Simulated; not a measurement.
Computed with DFT r2SCAN, scalar-relativistic, plane waves, PAW. All cells share a 500 eV cutoff and Γ-centred k meshes spaced at most 0.3 Å⁻¹ (0.19 for metals, 2π included).

All energies are static (0 K, no zero-point motion). Only the structures computed here compete, so a lower one can exist. The k mesh leaves about 4 meV/atom of noise in metals. No run is spin-polarised.

(1) Which is lower for YGe2, the ThSi2 or the cubic Laves (C15) structure, and by how much?

Results:

(1) The ThSi2 structure, by 288 meV/atom. It takes 21.6 Å³/atom against 20.7.

Cost: 4 of the runs behind this (r2SCAN cell relaxation) took 6.7 s to 4 min of wall time each, on 1 to 4 threads of Arm Neoverse V1 or Intel Xeon 6975P-C (Granite Rapids). Shared hosts; development build.
